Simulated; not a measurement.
**Zn2SeS: two-dimensional strain map**

Method: DFT PBE, scalar-relativistic, plane waves, PAW. Cutoff 420 eV, Γ-centred 8×8×6 k-points, Gaussian smearing of 0.05 eV. No spin polarisation. Energies are free energies at this smearing, counted from the undisturbed cell; pressure is positive in compression.

Zero of the scan (as given, not relaxed at this level; it stands at 2.2 GPa, and it needn't be the usual structure):

```
Zn Se S
1.0
     3.90929    0.00000    0.00000
     0.00000    3.90929    0.00000
     0.00000    0.00000    5.52212
Zn Se S
2 1 1
Direct
  0.50000 0.00000 0.76306
  0.00000 0.50000 0.23694
  0.00000 0.00000 0.50000
  0.50000 0.50000 0.00000
```

The cell is strained by p along both x and y and by q along z, fractional coordinates fixed. Points are written (p, q).

Energy above the undisturbed cell in meV/atom (a dash: not computed):

| p \ q | -0.050 | -0.025 | 0.000 | 0.025 | 0.050 |
| --- | --- | --- | --- | --- | --- |
| -0.050 | 169.6 | 122.5 | ? | 61.5 | 46.3 |
| 0.000 | ? | – | 0.0 | – | 0.4 |
| 0.050 | 11.9 | – | 16.4 | – | 45.0 |

(1) Fill in the withheld energies.

Answers

(1) (-0.050, 0.000): 86.6; (0.000, -0.050): 31.5.

Cost: 11 of the runs behind this (PBE single point; inputs of 4 atoms) took 13 to 17 s of wall time each (median 16 s), on one thread (processor not recorded). Launch command: `dft run input.yaml --threads 1 --pin off --max-ram 1228MiB --backend cpu --events-out ev --progress --plain --runs-dir out`. The program was a development build.
